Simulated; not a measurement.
**Band structure of CdAg**

```
CELL_PARAMETERS angstrom
3.33000 0.00000 0.00000
0.00000 3.33000 0.00000
0.00000 0.00000 3.33000
ATOMIC_POSITIONS crystal
Cd 0.50000 0.50000 0.50000
Ag 0.00000 0.00000 0.00000
```

Atom numbers follow the list: Cd1, Ag2.

Conventional cell: a = 3.330 Å, b = 3.330 Å, c = 3.330 Å, α = 90.00°, β = 90.00°, γ = 90.00°. Cd (atom 1) is surrounded by 8 Ag at 2.88 Å. Ag (atom 2) has 8 Cd at 2.88 Å as nearest neighbours.

The cell is COD entry 9008796, as deposited and not checked against the literature; nothing was relaxed.

All numbers below come from DFT, PBE, all-electron LAPW, scalar-relativistic.

The runs use a Γ-centred 12×12×12 k mesh, Fermi–Dirac smearing of 0.05 eV, basis error target 0.25 meV/atom, no spin polarisation.

Points in fractions of the reciprocal vectors of this cell: Γ (0, 0, 0), X (0, 0.5, 0), M (0.5, 0.5, 0), R (0.5, 0.5, 0.5). The path joins them by straight lines in the order Γ–X–M–Γ–R–X–R–M; legs that retrace an earlier one aren't tabulated. Energies are in eV from the Fermi level.

Is there a gap?

none: with an odd electron count and no spin polarisation the bands can't all be full, a metal in this set-up (spin order or a larger cell could open a gap).

List the levels between -5 and 4 eV at the symmetry points.


Γ: -4.30 (×3)
X: -4.97 (×2), -4.68, -4.47, -2.85
M: -4.91, -4.40 (×2), -4.06, -1.42 (×2), 1.44, 1.89
R: -4.03 (×2), 2.43

Run time: the run behind this (2 atoms in its input) took 44 s (wall time) on one thread (processor not recorded). The program was a development build.
